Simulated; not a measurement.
# MnAu under changes of volume

One of the cells (16.827 Å³/atom); the others are scaled copies at fixed shape and fractional positions:

```xyz
2
Lattice="3.1887 0.0000 0.0000 0.0000 3.1887 0.0000 0.0000 0.0000 3.3099" Properties=species:S:1:pos:R:3 pbc="T T T"
Au    0.0000    0.0000    0.0000
Mn    1.5944    1.5944    1.6549
```

The cell comes from a database or a generator and needn't be the stable form of this composition.

- Program: an electronic-structure code
- Functional: LDA
- Potentials or basis: all-electron LAPW, scalar-relativistic
- Cutoff: 248 eV (chosen from the basis error)
- Basis error allowed: 0.001 eV/atom
- k mesh: 8 × 8 × 8
- Occupations: fermi-dirac, width 0.05 eV
- Spin: collinear spin, ferromagnetic start
- Starting moments: [0.0, 4.0] μB

```csv
volume (Å³/atom),energy over the lowest point (meV/atom),pressure (GPa),moment (μB per cell)
15.818,0.00,-7.3,3.89
16.154,18.02,-9.7,3.92
16.491,40.51,-11.6,3.97
16.827,66.60,-13.2,4.02
17.164,95.58,-14.5,4.08
17.500,127.22,-15.7,4.12
17.837,?,?,?
```

Task: What does the run at 17.837 Å³/atom give?

Result: Energy over the lowest point 161.34 meV/atom; pressure -16.8 GPa; moment 4.16 μB per cell.

Worked out: A Birch-Murnaghan fit of order 3 (a polynomial in V^(-2/3)) to the other rows has no minimum within the range. It gives 160.88 meV/atom at 17.837 Å³/atom, against the run's 161.34, and -dE/dV = -16.4 GPa, against -16.8. A parabola through the other rows of the moment, of slope 0.176 μB per Å³/atom there, extrapolates to 4.18 μB, against the run's 4.16.

Energies are extrapolated to zero smearing.

Timing: 7 timed runs behind this (LDA single point; inputs of 2 atoms) took 38 to 41 s of wall time each (median 40 s), on 2 threads of Arm Neoverse V1. Launch command: `dft run input.yaml --threads 2 --pin off --max-ram 6144MiB --backend cpu --events-out ev --progress --plain --runs-dir out`. The hosts were shared with other jobs. The program was a development build.
